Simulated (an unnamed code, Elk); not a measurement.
# CdTe by two all-electron programs

```
Cd Te
1.0
     3.06529   -3.09461    0.00000
     3.06529    3.09461    0.00000
     0.00000    0.00000    6.09065
Cd Te
2 2
Direct
  0.27703 0.72297 0.75000
  0.72297 0.27703 0.25000
  0.76614 0.23386 0.75000
  0.23386 0.76614 0.25000
```

Atom numbers follow the list: Cd1, Cd2, Te3, Te4.

Structure from Materials Project entry mp-1066480 (possibly hypothetical), not relaxed further.

Spin–orbit coupling is left out, though it moves levels of the heavy atoms by tenths of an eV or more.

Levels of theory: DFT, PBE, all-electron LAPW, scalar-relativistic (unnamed code); DFT, PBE, all-electron APW+lo, Dirac cores, scalar-relativistic bands (Elk 11.2.3 with local patches).

For LAPW: a Γ-centred 9×9×6 k mesh, Fermi–Dirac smearing of 0.05 eV, basis error target 1 meV/atom, no spin polarisation. Elk uses a Γ-centred 7×7×5 k mesh, Fermi–Dirac smearing of 0.0272 eV, R·Kmax = 8 on the mean sphere radius, lmax = 10.

Levels are in eV from the Fermi level of each run, named by the unnamed code's filling and matched by band index.

**Question.** Give the gap or its absence and band levels at some symmetry points as each program finds them.

**Answer.** Gap: none: bands cross the Fermi level, a metal.
```
                                           quantity  unnamed    Elk  difference
third level below zero at E0 (-0.495, 0.505, 0.500)  -3.091  -3.136      -0.045
  highest filled level at E0 (-0.495, 0.505, 0.500)  -3.057  -3.104      -0.047
    lowest empty level at E0 (-0.495, 0.505, 0.500)   2.388   2.332      -0.056
     third empty level at E0 (-0.495, 0.505, 0.500)   4.825   4.757      -0.068
 third level below zero at Y (-0.500, 0.500, 0.000)  -1.922  -1.967      -0.045
   highest filled level at Y (-0.500, 0.500, 0.000)  -1.149  -1.225      -0.076
     lowest empty level at Y (-0.500, 0.500, 0.000)   4.192   4.146      -0.046
  third level below zero at Z (0.000, 0.000, 0.500)  -1.284  -1.328      -0.044
    highest filled level at Z (0.000, 0.000, 0.500)  -1.233  -1.275      -0.042
      lowest empty level at Z (0.000, 0.000, 0.500)   1.645   1.579      -0.066
       third empty level at Z (0.000, 0.000, 0.500)   5.113   5.073      -0.040
```

**Question.** How closely do the listed levels (all under 8 eV) agree, and where least?

**Answer.** On average within 52 meV; the largest difference is 76 meV, for the highest filled level at Y (-0.500, 0.500, 0.000). Mesh, smearing or basis can differ between the runs, so the differences give a measure of numerical error and don't rank the programs.

Wall-clock times with 4 atoms in the input: unnamed code, 1.7 min on one thread (processor not recorded). Some hosts were shared, and the unnamed code was a development build.
